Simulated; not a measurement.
Sr, fcc: geometry optimisation

These are results of DFT, RPBE, plane waves (420 eV) with PAW, scalar-relativistic, not measurements. The PAW files were generated under PBE, with cores re-solved for the functional.

k-point mesh 9×9×9, Fermi-Dirac smearing 0.1 eV, no spin polarisation. Cell and atoms relax.

Starting structure:

```xyz
1
Lattice="0.0000 3.0423 3.0423 3.0423 0.0000 3.0423 3.0423 3.0423 0.0000" Properties=species:S:1:pos:R:3 pbc="T T T"
Sr    0.0000    0.0000    0.0000
```

Question: What cell does the relaxation end in?

Answer: Fm-3m with a = 6.160 Å; 58.43 Å³ per atom against 56.32 at the start (3.7 %).

Question: How much energy does the relaxation gain?

Answer: 2.9 meV per atom.

Path of the relaxation (the plane waves are chosen anew near the end, which can shift the energy a little):

| step | E − E(final) (meV/atom) | V (Å³/atom) | P (GPa) | max force (eV/Å) |
| --- | --- | --- | --- | --- |
| 0 | 2.88 | 56.319 | 0.44 | 0.000 |
| 1 | 1.33 | 57.011 | 0.29 | 0.000 |
| 2 | 0.03 | 58.430 | 0.01 | 0.000 |
| 3 | 0.00 | 58.430 | 0.01 | 0.000 |

Time and hardware: a run of the RPBE relaxation behind this took 2.1 s (wall time) on 4 threads (processor not recorded). The program was a development build.
